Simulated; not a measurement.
**In$_{2}$O$_{3}$: Bi on an In site**

Computed with an electronic-structure code, DFT PBE, scalar-relativistic, plane waves, PAW. (420 eV cutoff, 2×2×2 k-mesh, shifted by half a step, Gaussian smearing of 0.01 eV, collinear spin in charge +1 alone)

Host crystal, relaxed:

```cif
data_structure
_symmetry_space_group_name_H-M 'P 1'
_symmetry_Int_Tables_number 1
_cell_length_a 5.8786
_cell_length_b 5.8786
_cell_length_c 5.8786
_cell_angle_alpha 56.614
_cell_angle_beta 56.614
_cell_angle_gamma 56.614
_cell_volume 132.41
loop_
_atom_site_label
_atom_site_type_symbol
_atom_site_fract_x
_atom_site_fract_y
_atom_site_fract_z
_atom_site_occupancy
In1 In 0.64280 0.64280 0.64280 1
In2 In 0.85720 0.85720 0.85720 1
In3 In 0.35720 0.35720 0.35720 1
In4 In 0.14280 0.14280 0.14280 1
O1 O 0.04657 0.75000 0.45343 1
O2 O 0.75000 0.45343 0.04657 1
O3 O 0.45343 0.04657 0.75000 1
O4 O 0.95343 0.25000 0.54657 1
O5 O 0.54657 0.95343 0.25000 1
O6 O 0.25000 0.54657 0.95343 1
```

Supercell of 40 atoms, rows in host cell vectors: -1 1 1; 1 -1 1; 1 1 -1. Atoms relax at the host's cell from a start displaced at random by 0.05 Å near the defect, so other minima may exist. The cell is small, so energies carry finite-size errors of tenths of an eV. The host's Kohn–Sham gap is 0.96 eV. Atoms are taken from and returned to the elements' standard states. Charged cells are corrected for image charges with the computed static dielectric tensor (mean 14.2) and aligned with the host's potential at far atoms (alignment terms reach 0.31 eV; the program doubts the alignment in some charges, where it is up to 0.31 eV). No band-filling term is added, and the Fermi level counts from the host's valence band top.

Spin-orbit coupling is left out, which matters for the bands and energies of heavy elements.

Defect: Bi on an In site at (0.643, 0.643, 0.643) of the host cell.

(1) What is the formation energy of the neutral defect?

(2) Does the neutral defect carry a moment, and how do its surroundings relax?

(3) Charges +2, +1, 0 were computed. Which is stable where in the gap?

## Answers

(1) 1.34 eV.

(2) The neutral run had no spin polarisation, so a moment wasn't tested. The nearest neighbours before are 3 O at 2.16 Å, 3 O at 2.29 Å; after relaxation the atoms near the site are 3 O at 2.29 Å, 3 O at 2.40 Å; the largest move is 0.17 Å.

(3) Among the charges computed the stable one is +2 at the valence band top, changing to +1 at 0.82 eV. Without the alignment that the program doubts, the level (+2/+1) would lie at 1.13 eV, outside the gap, so these runs don't decide whether the defect changes charge there. Levels between neighbouring charges: (+2/+1) 0.82 eV, (+1/0) 0.98 eV.

Time and hardware: 7 of the runs behind this needed 4 s to 2.4 min of wall time each (median 39 s), on 1 to 4 threads of Arm Neoverse V1 or Intel Xeon Platinum 8488C (Sapphire Rapids), where recorded. Among them: PBE single point, 4 s on 4 threads; PBE relaxation (3 runs), 69 s to 2.4 min each on 4 threads. Launch command of the longest: `dft run input.yaml --threads 4 --pin off --max-ram 10240MiB --backend cpu --events-out ev --progress --plain --runs-dir out`. This isn't a like-for-like benchmark. Some machines were shared, and the program was a development build.
